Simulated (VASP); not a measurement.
# Hf2Si (I4/mcm) in VASP: single point with PBE

Aim: the single point of Hf2Si with PBE.

All numbers are computed with VASP 6.6.1; they aren't measurements. Logs are shortened: lines on timing, memory, paths and dates and some standing lists are left out, and cuts for length are marked.

**1. Starting point**

The structure is tetragonal, space group I4/mcm (No. 140). Conventional cell: a = 6.551 Å, b = 6.551 Å, c = 5.166 Å, α = 90.00°, β = 90.00°, γ = 90.00°. Around Hf (site symmetry m2m) lie 4 Si at 2.79 Å and 3 Hf at 2.90 to 3.11 Å. Si (site symmetry 422) is surrounded by 2 Si at 2.58 Å and 8 Hf at 2.79 Å.

The cell comes from a database or a generator and needn't be the stable form of this composition.

**2. Single point, PBE**

Input file INCAR:

```
SYSTEM = Hf2Si
  PREC = Accurate
  ENCUT = 520
  EDIFF = 1E-6
  ISMEAR = 0
  SIGMA = 0.1
  LREAL = .FALSE.
  LASPH = .TRUE.
  NELM = 100
  ALGO = Normal
  ISIF = 2
  LWAVE = .FALSE.
  LCHARG = .FALSE.
  GGA = PE
  NBANDS = 33
```

Input file KPOINTS:

```
regular mesh
0
G
  4 4 4
  0 0 0
```

Input file POSCAR:

```
Hf2Si
1.0
   -3.2753520000      3.2753520000      2.5828230000
    3.2753520000     -3.2753520000      2.5828230000
    3.2753520000      3.2753520000     -2.5828230000
Hf Si
4 2
Direct
    0.8435140000      0.6564860000      0.5000000000
    0.3435140000      0.8435140000      0.1870270000
    0.1564860000      0.3435140000      0.5000000000
    0.6564860000      0.1564860000      0.8129730000
    0.7500000000      0.7500000000      0.0000000000
    0.2500000000      0.2500000000      0.0000000000
```

Potentials or basis: VASP PAW PBE potentials, release 64 (Hf_pv, Si).

Launch:

```sh
$ cat potpaw_PBE.64/Hf_pv/POTCAR potpaw_PBE.64/Si/POTCAR > POTCAR
$ mpirun -np 1 vasp_std > vasp.out
```

OUTCAR:

```text
SYSTEM = Hf2Si
   PREC = Accurate
   ENCUT = 520
   EDIFF = 1E-6
   ISMEAR = 0
   LREAL = .FALSE.
   LASPH = .TRUE.
   NELM = 100
   ISIF = 2
   GGA = PE

 ion  position               nearest neighbor table
   1  0.844  0.656  0.500-   6 2.79   5 2.79   5 2.79   6 2.79   3 2.90   3 3.11   3 3.11   4 3.30
                             2 3.30   4 3.30   2 3.30   4 3.50   2 3.50   2 3.50   4 3.50
   2  0.344  0.844  0.187-   5 2.79   6 2.79   6 2.79   5 2.79   4 2.90   4 3.11   4 3.11   1 3.30
                             3 3.30   3 3.30   1 3.30   1 3.50   3 3.50   1 3.50   3 3.50
   3  0.156  0.344  0.500-   5 2.79   6 2.79   6 2.79   5 2.79   1 2.90   1 3.11   1 3.11   4 3.30
                             2 3.30   4 3.30   2 3.30   4 3.50   2 3.50   4 3.50   2 3.50
   4  0.656  0.156  0.813-   5 2.79   6 2.79   6 2.79   5 2.79   2 2.90   2 3.11   2 3.11   1 3.30
                             3 3.30   3 3.30   1 3.30   1 3.50   3 3.50   1 3.50   3 3.50
   5  0.750  0.750  0.000-   6 2.58   6 2.58   2 2.79   4 2.79   4 2.79   2 2.79   1 2.79   1 2.79
                             3 2.79   3 2.79
   6  0.250  0.250  0.000-   5 2.58   5 2.58   2 2.79   4 2.79   4 2.79   2 2.79   3 2.79   1 2.79
                             1 2.79   3 2.79

  LATTYP: Found a body centered tetragonal cell.
 ALAT       =     6.5507040000
 C/A-ratio  =     0.7885634887

  Lattice vectors:

 A1 = (  -3.2753520000,   3.2753520000,   2.5828230000)
 A2 = (   3.2753520000,  -3.2753520000,   2.5828230000)
 A3 = (   3.2753520000,   3.2753520000,  -2.5828230000)

Analysis of symmetry for initial positions (statically):
=====================================================================
 Subroutine PRICEL returns:
 Original cell was already a primitive cell.

 Routine SETGRP: Setting up the symmetry group for a
 body centered tetragonal supercell.

 Subroutine GETGRP returns: Found 16 space group operations
 (whereof  8 operations were pure point group operations)
 out of a pool of 16 trial point group operations.

The static configuration has the point symmetry C_4h.
 The point group associated with its full space group is D_4h.

Analysis of symmetry for dynamics (positions and initial velocities):
=====================================================================
 Subroutine PRICEL returns:
 Original cell was already a primitive cell.

 Routine SETGRP: Setting up the symmetry group for a
 body centered tetragonal supercell.

 Subroutine GETGRP returns: Found 16 space group operations
 (whereof  8 operations were pure point group operations)
 out of a pool of 16 trial point group operations.

The dynamic configuration has the point symmetry C_4h.
 The point group associated with its full space group is D_4h.

 Subroutine INISYM returns: Found 16 space group operations
 (whereof  8 operations are pure point group operations),
 and found     1 'primitive' translations

----------------------------------------------------------------------------------------

                                     Primitive cell

  volume of cell :     110.8334

  direct lattice vectors                    reciprocal lattice vectors
    -3.275352000  3.275352000  2.582823000     0.000000000  0.152655348  0.193586630
     3.275352000 -3.275352000  2.582823000     0.152655348  0.000000000  0.193586630
     3.275352000  3.275352000 -2.582823000     0.152655348  0.152655348  0.000000000

  length of vectors
     5.303473965  5.303473965  5.303473965     0.246534863  0.246534863  0.215887264

  position of ions in fractional coordinates (direct lattice)
     0.843514000  0.656486000  0.500000000
     0.343514000  0.843514000  0.187027000
     0.156486000  0.343514000  0.500000000
     0.656486000  0.156486000  0.812973000
     0.750000000  0.750000000  0.000000000
     0.250000000  0.250000000  0.000000000

  ion indices of the primitive-cell ions
   primitive index   ion index
                 1           1
                 2           2
                 3           3
                 4           4
                 5           5
                 6           6

----------------------------------------------------------------------------------------

 KPOINTS: regular mesh

Automatic generation of k-mesh.
 Grid dimensions read from file:
 generate k-points for:    4    4    4

 Generating k-lattice:

  Cartesian coordinates                     Fractional coordinates (reciprocal lattice)
     0.000000000  0.038163837  0.048396657     0.250000000 -0.000000000  0.000000000
     0.038163837  0.000000000  0.048396657    -0.000000000  0.250000000  0.000000000
     0.038163837  0.038163837  0.000000000     0.000000000  0.000000000  0.250000000

  Length of vectors
     0.061633716  0.061633716  0.053971816

  Shift w.r.t. Gamma in fractional coordinates (k-lattice)
     0.000000000  0.000000000  0.000000000

 Subroutine IBZKPT returns following result:
 ===========================================

 Found     13 irreducible k-points:

 Following reciprocal coordinates:
            Coordinates               Weight
  0.000000  0.000000  0.000000      1.000000
  0.250000  0.000000 -0.000000      8.000000
  0.500000  0.000000 -0.000000      4.000000
  0.250000  0.250000 -0.000000      8.000000
  0.500000  0.250000 -0.000000     16.000000
 -0.250000  0.250000  0.000000      4.000000
  0.500000  0.500000 -0.000000      2.000000
  0.250000  0.250000  0.250000      2.000000
 -0.250000  0.250000  0.250000      4.000000
  0.500000  0.500000  0.250000      4.000000
 -0.250000  0.500000  0.250000      8.000000
 -0.250000 -0.250000  0.250000      2.000000
  0.500000  0.500000  0.500000      1.000000
   k-points           NKPTS =     13   k-points in BZ     NKDIM =     13   number of bands    NBANDS=     33
   number of dos      NEDOS =    301   number of ions     NIONS =      6
   total plane-waves  NPLWV =  64000
   dimension x,y,z NGX =    40 NGY =   40 NGZ =   40
   dimension x,y,z NGXF=    80 NGYF=   80 NGZF=   80
   ions per type =               4   2
   NGX,Y,Z   is equivalent  to a cutoff of  12.54, 12.54, 12.54 a.u.
   NGXF,Y,Z  is equivalent  to a cutoff of  25.08, 25.08, 25.08 a.u.
 SYSTEM =  Hf2Si
   PREC   = accura    normal or accurate (medium, high low for compatibility)
   ISTART =      0    job   : 0-new  1-cont  2-samecut
   ICHARG =      2    charge: 1-file 2-atom 10-const
   ISPIN  =      1    spin polarized calculation?
   LNONCOLLINEAR =      F non collinear calculations
   LSORBIT =      F    spin-orbit coupling
   LASPH  =      T    aspherical Exc in radial PAW
   ENCUT  =  520.0 eV  38.22 Ry    6.18 a.u.   9.86  9.86  9.86*2*pi/ulx,y,z
   NELM   =    100;   NELMIN=  2; NELMDL= -5     # of ELM steps
   EDIFF  = 0.1E-05   stopping-criterion for ELM
   LREAL  =      F    real-space projection
   EDIFFG = 0.1E-04   stopping-criterion for IOM
   NSW    =      0    number of steps for IOM
   IBRION =     -1    ionic relax: 0-MD 1-quasi-New 2-CG
   NFREE  =      0    steps in history (QN), initial steepest desc. (CG)
   ISIF   =      2    stress and relaxation
   ISYM   =      2    0-nonsym 1-usesym 2-fastsym
   POTIM  = 0.5000    time-step for ionic-motion
   TEBEG  =    0.0;   TEEND  =   0.0 temperature during run
   PSTRESS=    0.0 pullay stress
   NELECT =      48.0000    total number of electrons
   NUPDOWN=      -1.0000    fix difference up-down
   EMIN   =  10.00;   EMAX   =-10.00  energy-range for DOS
   EFERMI =   0.00;   METHOD = LEGACY
   ISMEAR =     0;   SIGMA  =   0.10  broadening in eV -4-tet -1-fermi 0-gaus
   EFERMI_NEDOS =   21; number of points for ismear=-14 and -15
   IALGO  =     38    algorithm
   IMIX   =      4    mixing-type and parameters
     AMIX     =   0.40;   BMIX     =  1.00
     AMIX_MAG =   1.60;   BMIX_MAG =  1.00
  volume/ion in A,a.u.               =      18.47       124.66
  Fermi-wavevector in a.u.,A,eV,Ry     =   1.238602  2.340618 20.873166  1.534134
  Thomas-Fermi vector in A             =   2.373120
   LORBIT       =      0    0 simple, 1 ext, 2 COOP (PROOUT), +10 PAW based schemes
   GGA     = PE    functional components
   LHFCALC =     F    Hartree Fock is set to
   AEXX    =    0.0000 exact exchange contribution
   IVDW    =     0    specifies the selected vdW correction
   LEPSILON=     F    determine dielectric tensor
   LRPA    =     F    only Hartree local field effects (RPA)
 non-spin polarized calculation
 Gauss-broadening in eV      SIGMA  =   0.10
  energy-cutoff  :      520.00
  volume of cell :      110.83
 maximum number of plane-waves:      3018
   NGX = 19   NGY = 19   NGZ = 19

 number of electron      48.0000004 magnetization

 Free energy of the ion-electron system (eV)
  ---------------------------------------------------
  ext. energy  EPLUGINS =         0.00000000
  ---------------------------------------------------
  free energy    TOTEN  =       -55.01509855 eV

  energy without entropy =      -55.00134123  energy(sigma->0) =      -55.00821989

 E-fermi :   6.0486     XC(G=0): -11.5530

 val. band max:        6.0412779848   @ k =   0.2500   0.2500  -0.0000
 cond. band min:       6.0806909773   @ k =  -0.2500  -0.2500   0.2500
 fundamental gap:      0.0394129926
 Fermi energy:         6.0486036117

 k-point     1 :       0.0000    0.0000    0.0000
  band No.  band energies     occupation
      1     -24.2199      2.00000
      2     -24.2125      2.00000
      3     -24.0844      2.00000
      4     -24.0844      2.00000
      5     -24.0516      2.00000
      6     -24.0515      2.00000
[... 25 lines left out ...]
     32       9.5823      0.00000
     33      10.3924      0.00000

 k-point     2 :       0.2500    0.0000   -0.0000
  band No.  band energies     occupation
      1     -24.2714      2.00000
      2     -24.2368      2.00000
      3     -24.1411      2.00000
      4     -24.0823      2.00000
      5     -23.9775      2.00000
      6     -23.9664      2.00000
[... 25 lines left out ...]
     32      10.3365      0.00000
     33      10.6113      0.00000
[... 358 lines left out ...]
     32      10.2809      0.00000
     33      10.3487      0.00000

 k-point    13 :       0.5000    0.5000    0.5000
  band No.  band energies     occupation
      1     -24.2851      2.00000
      2     -24.2238      2.00000
      3     -24.1621      2.00000
      4     -24.0048      2.00000
      5     -24.0048      2.00000
      6     -23.9721      2.00000
[... 25 lines left out ...]
     32      10.7188      0.00000
     33      11.1748      0.00000

------------------------ aborting loop because EDIFF is reached ----------------------------------------

  FORCE on cell =-STRESS in cart. coord.  units (eV):
  Direction    XX          YY          ZZ          XY          YZ          ZX
  --------------------------------------------------------------------------------------
  -------------------------------------------------------------------------------------
  Total        0.9486956      0.9486956      1.8502390      0.0000000     -0.0000000     -0.0000000
  in kB       13.7140860     13.7140860     26.7465531      0.0000000     -0.0000000     -0.0000000
  external PRESSURE =      18.0582417 kB  Pullay stress =       0.0000000 kB

 VOLUME and BASIS-vectors are now :
 -----------------------------------------------------------------------------
  energy-cutoff  :      520.00
  volume of cell :      110.83
      direct lattice vectors                 reciprocal lattice vectors
    -3.275352000  3.275352000  2.582823000     0.000000000  0.152655348  0.193586630
     3.275352000 -3.275352000  2.582823000     0.152655348  0.000000000  0.193586630
     3.275352000  3.275352000 -2.582823000     0.152655348  0.152655348  0.000000000

 POSITION                                       TOTAL-FORCE (eV/Angst)
 -----------------------------------------------------------------------------------
      1.02509      2.25026      2.58282         0.076790     -0.076790      0.000000
      2.25026     -1.02510      2.58283        -0.076790     -0.076790     -0.000000
      2.25026      1.02509      0.00000        -0.076790      0.076790     -0.000000
      1.02510      4.30045     -0.00000         0.076790      0.076790      0.000000
      0.00000      0.00000      3.87423         0.000000      0.000000     -0.000000
      0.00000      0.00000      1.29141        -0.000000      0.000000     -0.000000
 -----------------------------------------------------------------------------------
    total drift:                               -0.000000     -0.000000      0.000000

  FREE ENERGIE OF THE ION-ELECTRON SYSTEM (eV)
  ---------------------------------------------------
  free  energy   TOTEN  =       -55.0150985500 eV

  energy  without entropy=      -55.0013412262  energy(sigma->0) =      -55.00821989
```

Run time: 88 s. Hardware: 1 thread of AMD EPYC 7R43 (Zen 3), shared host; peak memory 0.21 GiB.

What came out:

```yaml
Free_energy: -55.0151 eV
Pressure: 1.8 GPa
Largest_force: 0.109 eV/Å
Band_gap_on_the_k_mesh: none (metal or under the smearing width)
```

Forces in eV/Å, atoms in the order of the input:
```
Hf   0.077 -0.077  0.000
Hf  -0.077 -0.077  0.000
Hf  -0.077  0.077  0.000
Hf   0.077  0.077  0.000
Si   0.000  0.000  0.000
Si   0.000  0.000  0.000
```

Levels at points of the mesh, in eV from the Fermi level:
```
           k point  band 22  band 23  band 24  band 25  band 26  band 27
(0.00, 0.00, 0.00)    -1.22    -0.95    -0.84     2.08     2.13     2.16
(0.50, 0.00, 0.00)    -0.67    -0.45    -0.45     0.25     0.25     2.05
(0.50, 0.50, 0.00)    -1.02    -0.61    -0.39     1.38     1.42     1.74
(0.50, 0.50, 0.50)    -0.41     0.07     0.39     0.44     0.44     1.40
```

Caveat: the k mesh is coarse (spacing up to 0.39 Å⁻¹), so the values aren't converged.
